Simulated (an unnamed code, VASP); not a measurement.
Given: the input of a run of the unnamed code on TiPt.

Contents of input.yaml:

```yaml
crystal:
  lattice:
    - [3.2546041292, 0.0, 0.0]
    - [0.0, 3.2546041292, 0.0]
    - [0.0, 0.0, 3.2546041292]
  atoms:
    - { symbol: Pt, position: [0.0, 0.0, 0.0] }
    - { symbol: Ti, position: [0.5, 0.5, 0.5] }
hamiltonian:
  xc: pbe
  pseudopotentials: { kind: paw }
kpoints:
  mp_grid: { grid: [8, 8, 8] }
scf:
  occupations: { method: fermi_dirac, width: 0.05 }
output:
  forces: true
  stress: true
  eigenvalues: true
```

Potentials or basis: unnamed-code PAW.

Command:

```sh
$ dft run input.yaml --threads 2 --pin off --max-ram 5120MiB --backend cpu --events-out ev --progress --plain --runs-dir out
```

Q: Translate it to VASP 6.6.1. Potentials there: VASP PAW PBE potentials, release 64 (Pt, Ti_sv).

A: As run (the cutoff follows the program's own potentials):

INCAR

```
SYSTEM = TiPt
ALGO = Normal ; EDIFF = 1E-7
ENCUT = 520 ; GGA = PE
ISIF = 2 ; ISMEAR = -1
LASPH = .TRUE. ; LCHARG = .FALSE.
LREAL = .FALSE. ; LWAVE = .FALSE.
NBANDS = 18 ; NELM = 60
PREC = Accurate ; SIGMA = 0.05
```

File KPOINTS:

```
k-points
0
G
  8 8 8
  0 0 0
```

The input POSCAR:

```
TiPt
1.0
    3.2546041292      0.0000000000      0.0000000000
    0.0000000000      3.2546041292      0.0000000000
    0.0000000000      0.0000000000      3.2546041292
Pt Ti
1 1
Direct
    0.0000000000      0.0000000000      0.0000000000
    0.5000000000      0.5000000000      0.5000000000
```

Potentials or basis: VASP PAW PBE potentials, release 64 (Pt, Ti_sv).

Run with:

```bash
$ cat potpaw_PBE.64/Pt/POTCAR potpaw_PBE.64/Ti_sv/POTCAR > POTCAR
$ mpirun -np 1 vasp_std > vasp.out
```

Both were run:

|  | VASP | unnamed code | unnamed code less VASP |
| --- | --- | --- | --- |
| gap on the k mesh at the Fermi level (eV) | none | none | - |
| pressure (GPa) | -10.9 | -10.8 | +0.16 |

A gap of «none» marks a metal or a gap that the smearing closes. The two sets of potentials don't hold the same shells in valence.

Spin-orbit coupling is left out, which matters for the levels of Pt.

Run times:

- unnamed code: 0.98 s of wall time on 2 threads of an Intel Xeon Platinum 8259CL (Skylake/Cascade Lake), started by `dft run input.yaml --threads 2 --pin off --max-ram 5120MiB --backend cpu --events-out ev --progress --plain --runs-dir out`.

Each time is that of a single run on a shared host, so it is rough. A run may also have computed things that aren't shown. The unnamed code was a development build. These times show the scale of the cost.
